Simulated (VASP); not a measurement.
Crystal: CeSi2Ru2.

```xyz
5
Lattice="0.0000 4.1788 0.0000 4.1788 0.0000 0.0000 2.0894 2.0894 -4.8898" Properties=species:S:1:pos:R:3 pbc="T T T"
Ru    2.0894    4.1788   -2.4449
Ru    4.1788    2.0894   -2.4449
Si    2.0894    2.0894   -1.2870
Si    4.1788    4.1788   -3.6028
Ce    0.0000    0.0000    0.0000
```

Base run:

| Item | Value |
| --- | --- |
| Program | VASP 6.6.1 |
| Functional | PBE |
| Potentials or basis | VASP PAW PBE potentials, release 64 (Ru_pv, Si, Ce) |
| Cutoff | 520 eV |
| k mesh | 5 × 5 × 5 |
| Occupations | fermi-dirac, width 0.1 eV |
| Spin | no spin polarisation |

Its results: band gap on the k mesh none (metal or under the smearing width); pressure 0.7 GPa; largest force 0.016 eV/Å.

Task: The run is repeated on the same cell with these changes: further incar settings from ALGO = Normal; EDIFF = 1e-06; NBANDS = 32 to ALGO = Normal; EDIFF = 1e-07; NBANDS = 32; dispersion from none to D3(BJ). What comes out?

Result: Band gap on the k mesh none (metal or under the smearing width); pressure -4.2 GPa; largest force 0.012 eV/Å.

Caveats: without U or exact exchange the f levels are misplaced, which can close gaps and shift moments and volumes; pairwise dispersion overbinds metals, which lowers pressure and volume (some runs).

Wall-clock times with 5 atoms in the input: PBE single point, 89 s; PBE+D3(BJ) single point, 99 s. They ran on one MPI rank of Intel Xeon Platinum 8488C (Sapphire Rapids). Launch command: `mpirun -np 1 vasp_std > vasp.out`. Each time covers all that its run computed. The hosts were shared, so the times are rough.
